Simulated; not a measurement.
The system is Mo2N.

```
CELL_PARAMETERS angstrom
1.44078 0.83184 5.00210
-1.44078 0.83184 5.00210
0.00000 -1.66367 5.00210
ATOMIC_POSITIONS crystal
Mo 0.75711 0.75711 0.75711
Mo 0.24289 0.24289 0.24289
N 0.00000 0.00000 0.00000
```

The cell comes from a database or a generator and needn't be the stable form of this composition.

```yaml
Program: an electronic-structure code
Task: relaxation of cell and atoms
Functional: PBEsol
Potentials_or_basis: all-electron LAPW, scalar-relativistic
Basis_error_allowed: 0.002 eV/atom
k_mesh: 11 × 11 × 11
Occupations: fermi-dirac, width 0.05 eV
Spin: no spin polarisation
```

At the start: volume 11.99 Å³/atom.

Question: Where does the relaxation end?

Answer: Over 5 steps the energy falls by 7.6 meV/atom and the volume is 11.74 Å³/atom (-2.1 %); space group R-3m (No. 166, to 0.05 Å).

Step by step:
```csv
step,energy change (eV),largest force (eV/Å),volume (Å³)
1,0.0000,0.2800,35.97
2,-0.0224,0.0426,35.33
3,-0.0229,0.0011,35.23
4,-0.0229,0.0000,35.23
5,-0.0229,0.0001,35.23
```

Final structure:
```
Mo N
1.0
     1.43795    0.83020    4.91866
    -1.43795    0.83020    4.91866
     0.00000   -1.66040    4.91866
Mo N
2 1
Direct
  0.75675 0.75675 0.75675
  0.24325 0.24325 0.24325
  0.00000 0.00000 0.00000
```

Timing: the PBEsol cell relaxation behind this (3 atoms in its input) took 2 min of wall time on 2 threads of Arm Neoverse V2, with a peak memory of 0.75 GiB. The command was `dft run input.yaml --threads 2 --pin off --max-ram 8192MiB --backend cpu --events-out ev --progress --plain --runs-dir out`. The host was shared with other jobs. The program was a development build.
